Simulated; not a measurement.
**SCF settings and convergence: TlCu2S2**

System: TlCu2S2, an experimental structure (space group I4/mmm); the cell holds 5 atoms. Sizeable forces remain on the atoms, so the positions aren't those of the computed minimum. Source: COD entry 9012392, which need not be the ambient phase.

```
Tl Cu S
1.0
    -1.88855    1.88855    6.68955
     1.88855   -1.88855    6.68955
     1.88855    1.88855   -6.68955
Tl Cu S
1 2 2
Cartesian
  0.0000 0.0000 0.0000
  0.0000 1.8885 3.3448
  1.8885 0.0000 3.3448
  0.0000 0.0000 4.8165
  0.0000 0.0000 8.5626
```

Numbers behind element symbols give the atom's place in this list.

The calculation used a development build ahead of 0.2.0, DFT, PBE, PAW, plane waves, scalar-relativistic.

```json
{
 "Plane-wave cutoff": "420 eV",
 "k-point mesh": "6×6×8 (Γ-centred)",
 "Occupations": "Fermi–Dirac smearing, 0.03 eV",
 "Spin": "off"
}
```

The starting density is a sum of atomic densities corrected by a trained network, so it is already close to self-consistency.

The mesh has less symmetry than the lattice, which lowers the symmetry of the run.

The run was started with:
```sh
dft run input.yaml --threads 2 --pin off --max-ram 5120MiB --backend cpu --events-out ev --progress --plain --runs-dir out
```

Machine: 2 threads of Arm Neoverse V1 (shared host).

Each row changes the named settings. The search for lower states is off throughout, and rows that name a mixer don't switch to direct minimisation unless they say so. “A, then B” is a new run with the settings A changed by B. Counts include iterations that the program adds to test a close or to solve more bands, and some failed runs stop two short of their limit.

```tsv
settings	iteration limit	outcome	wall time (s)	result against the default run
default SCF settings	default	converged in 8 iterations	10	reference
Broyden, β 0.1, history 4, no preconditioner	80	converged in 10 iterations	12	the same free energy
Anderson, β 0.8, history 4, no preconditioner	80	converged in 8 iterations	10	the same free energy
1 band beyond the filled ones	80	converged in 8 iterations	9.3	the same free energy
direct minimisation	150	converged in 6 iterations	46	the same free energy
cold smearing, width 0.05 eV	80	converged in 8 iterations	10	free energy shifted by +1.4 meV/atom, zero-width estimate shifted by +0.2 meV/atom, forces change by up to 0.002 eV/Å
Anderson, β 1.0, backtracking line search	80	converged in 9 iterations	13	the same free energy
linear mixing, β 0.4, Kerker	80	converged in 29 iterations	21	the same free energy
linear mixing, β 0.05, no preconditioner	80	not converged after 80 iterations	49	slow
linear mixing, β 0.05, no preconditioner, then mixing history raised to 8	80	converged in 12 iterations	16	the same free energy
linear mixing, β 0.05, no preconditioner, then iteration limit raised to 200	200	converged in 90 iterations	53	the same free energy
linear mixing, β 0.05, no preconditioner, then β raised to 0.5	80	cut off at the time limit after 33 iterations	310	cycles
Anderson, β 3.0, history 8	80	input refused	0.03	invalid value for `scf.mixing.beta`: must be finite and in (0, 1]; got 3
Anderson, β 3.0, history 8, then β lowered to 0.75	80	converged in 11 iterations	11	the same free energy
```

With the default settings (MSR1 mixing, preconditioner Kerker) the run converges, with no gap on the k-mesh. At the default threshold and band count the same state takes 6 iterations at best (“direct minimisation”) and 90 at worst (“linear mixing, β 0.05, no preconditioner, then iteration limit raised to 200”). 3 of 14 runs gave no result.
